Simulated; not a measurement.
# CaHI under changes of volume

One of the cells (24.697 Å³/atom); the others are scaled copies at fixed shape and fractional positions:

```
CELL_PARAMETERS angstrom
4.07100 0.00000 0.00000
0.00000 4.07100 0.00000
0.00000 0.00000 8.94100
ATOMIC_POSITIONS crystal
I 0.50000 0.00000 0.32500
I 0.00000 0.50000 0.67500
Ca 0.50000 0.00000 0.84000
Ca 0.00000 0.50000 0.16000
H 0.50000 0.50000 0.00000
H 0.00000 0.00000 0.00000
```

```yaml
Program: an electronic-structure code
Functional: PBE
Potentials_or_basis: built-in PAW
Cutoff: "420 eV (not typed: the program's choice for these potentials)"
k_mesh: 7 × 7 × 3
Occupations: fermi-dirac, width 0.05 eV
Spin: no spin polarisation
```

```csv
volume (Å³/atom),energy over the lowest point (meV/atom),pressure (GPa),gap on the mesh (eV),largest force (eV/Å)
23.215,1.67,0.9,3.32,0.974
23.709,0.00,0.2,3.34,0.953
24.203,?,?,?,?
24.697,2.94,-1.1,3.36,0.916
25.191,7.16,-1.6,3.36,0.899
25.684,12.95,-2.1,3.36,0.884
26.178,20.16,-2.6,3.36,0.870
```

Task: What does the run at 24.203 Å³/atom give?

Result: Energy over the lowest point 0.49 meV/atom; pressure -0.5 GPa; gap on the mesh 3.35 eV; largest force 0.934 eV/Å.

Worked out: A Birch-Murnaghan fit of order 3 (a polynomial in V^(-2/3)) to the other rows has its minimum at 23.84 Å³/atom with B0 = V·E''(V) = 33 GPa and B' = 4.1 at fixed shape and positions, which overstates the stiffness. It gives 0.49 meV/atom at 24.203 Å³/atom, against the run's 0.49, and -dE/dV = -0.5 GPa, against -0.5. A parabola through the other rows of the gap, of slope 0.489 eV per unit of ln V there, gives 3.35 eV, against the run's 3.35.

Energies are extrapolated to zero smearing.

Caveats: odd divisions of the mesh miss points on the zone boundary, where band edges often lie, so the gap on the mesh can be too wide; spin-orbit coupling is left out, which moves the levels of the heavy elements.

A mesh can miss the band edges.

Cost: 7 timed runs behind this (PBE single point; inputs of 6 atoms) took 2 to 2.6 s of wall time each (median 2.2 s), on 2 threads of Intel Xeon 6975P-C (Granite Rapids). Launch command: `dft run input.yaml --threads 2 --pin off --max-ram 5120MiB --backend cpu --events-out ev --progress --plain --runs-dir out`. The hosts were shared, and the program was a development build.
